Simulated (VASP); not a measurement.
# CaF2 (Fluorite) (Fm-3m) in VASP: notebook, part 3 of 3

VASP 6.6.1. Earlier steps stand in the parts before.

## (6) Relaxation of the atoms, LDA (a relaxed cell with its volume scaled by 0.94)

Input file INCAR:

```
PREC = Accurate ; ENCUT = 600
EDIFF = 1E-7 ; ISMEAR = 0
SIGMA = 0.03 ; LREAL = F
LASPH = T ; NELM = 80
ALGO = Fast ; ISIF = 2
LWAVE = F ; LCHARG = F
IBRION = 2 ; NSW = 40
EDIFFG = -0.01
```

Input file KPOINTS:

```
Automatic mesh
0
Gamma
  8 8 8
```

Input file POSCAR:

```
CaF2                                    
1.0
    0.0000000000      2.6128852570      2.6128852570
    2.6128852570      0.0000000000      2.6128852570
    2.6128852570      2.6128852570      0.0000000000
  Ca              F             
     1     2
Direct
     1.0000000000000000    0.0000000000000000    0.0000000000000000
     0.2500000000000000    0.2500000000000000    0.2500000000000000
     0.7500000000000000    0.7500000000000000    0.7500000000000000
```

Potentials or basis: VASP PAW LDA potentials, release 64 (Ca_sv, F).

On the command line:

```
$ cat potpaw_LDA.64/Ca_sv/POTCAR potpaw_LDA.64/F/POTCAR > POTCAR
$ mpirun -np 1 vasp_std > vasp.out
```

OUTCAR:

```text
PREC = Accurate
   ENCUT = 600
   EDIFF = 1E-7
   ISMEAR = 0
   LREAL = F
   LASPH = T
   NELM = 80
   ISIF = 2
   IBRION = 2
   NSW = 40
   EDIFFG = -0.01

 ion  position               nearest neighbor table
   1  0.000  0.000  0.000-   3 2.26   3 2.26   3 2.26   2 2.26   3 2.26   2 2.26   2 2.26   2 2.26

   2  0.250  0.250  0.250-   1 2.26   1 2.26   1 2.26   1 2.26
   3  0.750  0.750  0.750-   1 2.26   1 2.26   1 2.26   1 2.26

  LATTYP: Found a face centered cubic cell.
 ALAT       =     5.2257705140

  Lattice vectors:
[... 645 lines left out ...]
     15      10.0435      0.00000
     16      10.5093      0.00000

 [... further k-points ...]
[... 5 lines left out ...]
  --------------------------------------------------------------------------------------
  -------------------------------------------------------------------------------------
  Total        1.6178610      1.6178610      1.6178610      0.0000000      0.0000000     -0.0000000
  in kB       72.6542072     72.6542072     72.6542072      0.0000000      0.0000000     -0.0000000
  external PRESSURE =      72.6542072 kB  Pullay stress =       0.0000000 kB

 VOLUME and BASIS-vectors are now :
 -----------------------------------------------------------------------------
  energy-cutoff  :      600.00
  volume of cell :       35.68
      direct lattice vectors                 reciprocal lattice vectors
     0.000000000  2.612885257  2.612885257    -0.191359341  0.191359341  0.191359341
     2.612885257  0.000000000  2.612885257     0.191359341 -0.191359341  0.191359341
     2.612885257  2.612885257  0.000000000     0.191359341  0.191359341 -0.191359341

 POSITION                                       TOTAL-FORCE (eV/Angst)
 -----------------------------------------------------------------------------------
      0.00000      0.00000      0.00000        -0.000000      0.000000      0.000000
      1.30644      1.30644      1.30644        -0.000000     -0.000000     -0.000000
      3.91933      3.91933      3.91933         0.000000      0.000000      0.000000
 -----------------------------------------------------------------------------------
    total drift:                                0.000000     -0.000000      0.000000

  FREE ENERGIE OF THE ION-ELECTRON SYSTEM (eV)
  ---------------------------------------------------
  free  energy   TOTEN  =       -18.9561655021 eV

  energy  without entropy=      -18.9561655021  energy(sigma->0) =      -18.95616550

 reached required accuracy - stopping structural energy minimisation
```

OSZICAR:

```text
N       E                     dE             d eps       ncg     rms          rms(c)
DAV:   1     0.242568241489E+03    0.24257E+03   -0.15530E+04   928   0.174E+03
DAV:   2    -0.958753357136E+01   -0.25216E+03   -0.24738E+03  1176   0.416E+02
DAV:   3    -0.198859821603E+02   -0.10298E+02   -0.10291E+02  1032   0.967E+01
[... 14 lines left out ...]
RMM:  18    -0.189561642766E+02   -0.13626E-05   -0.13429E-05  1159   0.186E-02    0.230E-03
RMM:  19    -0.189561649076E+02   -0.63104E-06   -0.61331E-06  1072   0.129E-02    0.188E-03
RMM:  20    -0.189561652319E+02   -0.32432E-06   -0.32671E-06  1033   0.101E-02    0.491E-04
RMM:  21    -0.189561654170E+02   -0.18505E-06   -0.16894E-06   908   0.678E-03    0.451E-04
RMM:  22    -0.189561655021E+02   -0.85166E-07   -0.78524E-07   835   0.486E-03
   1 F= -.18956166E+02 E0= -.18956166E+02  d E =-.189562E+02
```

CONTCAR:

```text
CaF2
   1.00000000000000
     0.0000000000000000    2.6128852569999999    2.6128852569999999
     2.6128852569999999    0.0000000000000000    2.6128852569999999
     2.6128852569999999    2.6128852569999999    0.0000000000000000
  Ca              F
     1     2
Direct
     0.0000000000000000    0.0000000000000000    0.0000000000000000
     0.2500000000000000    0.2500000000000000    0.2500000000000000
     0.7500000000000000    0.7500000000000000    0.7500000000000000

  0.00000000E+00  0.00000000E+00  0.00000000E+00
  0.00000000E+00  0.00000000E+00  0.00000000E+00
  0.00000000E+00  0.00000000E+00  0.00000000E+00
```

Run time: 17 s. Hardware: 1 thread of Intel Xeon 6975P-C (Granite Rapids), shared host; peak memory 0.15 GiB.

What came out:

- Free energy: -18.9562 eV
- Pressure after relaxing: 7.3 GPa
- Band gap on the k mesh: 7.71 eV, indirect (least direct gap 8.00 eV)

Final structure:
```cif
data_structure
_symmetry_space_group_name_H-M 'P 1'
_symmetry_Int_Tables_number 1
_cell_length_a 3.6952
_cell_length_b 3.6952
_cell_length_c 3.6952
_cell_angle_alpha 60.000
_cell_angle_beta 60.000
_cell_angle_gamma 60.000
_cell_volume 35.68
loop_
_atom_site_label
_atom_site_type_symbol
_atom_site_fract_x
_atom_site_fract_y
_atom_site_fract_z
_atom_site_occupancy
Ca1 Ca 0.00000 0.00000 0.00000 1
F1 F 0.25000 0.25000 0.25000 1
F2 F 0.75000 0.75000 0.75000 1
```

Levels at points of the mesh, in eV from the valence-band top:
| k point | band 9 | band 10 | band 11 | band 12 | band 13 | band 14 | band 15 | band 16 |
| --- | --- | --- | --- | --- | --- | --- | --- | --- |
| (0.00, 0.00, 0.00) | -2.64 | -0.28 | -0.28 | -0.28 | 7.71 | 9.50 | 9.50 | 12.27 |
| (0.50, 0.00, 0.00) | -1.49 | -1.44 | -0.93 | -0.93 | 9.81 | 9.81 | 10.54 | 10.95 |
| (0.50, 0.50, 0.00) | -1.85 | -0.47 | -0.47 | 0.00 | 8.21 | 10.21 | 10.71 | 11.73 |

Caveat: the relaxation stopped at its first step, so nothing moved. A k mesh can miss the band edges.

## (7) Overview

```csv
task,level,potentials or basis,cell,gap on the mesh (eV),pressure (GPa),relaxed volume (Å³/atom)
relaxation of cell and atoms,PBE,"VASP PAW PBE potentials, release 64 (Ca_sv, F)",relaxed,7.12,0.0,13.97
relaxation of cell and atoms,LDA,"VASP PAW LDA potentials, release 64 (Ca_sv, F)",relaxed,7.33,0.0,12.65
relaxation of the atoms,LDA,"VASP PAW LDA potentials, release 64 (Ca_sv, F)",atoms relaxed from: a relaxed cell with its volume scaled by 0.94,7.71,7.3,-
```

Alike in all rows: no spin polarisation; k mesh 8 × 8 × 8; cutoff (eV) 600; smearing gaussian 0.03 eV.

Caveats: the relaxation stopped at its first step, so nothing moved (some runs).

Total energies depend on the potentials used, so only differences within one code and one set of settings carry meaning.
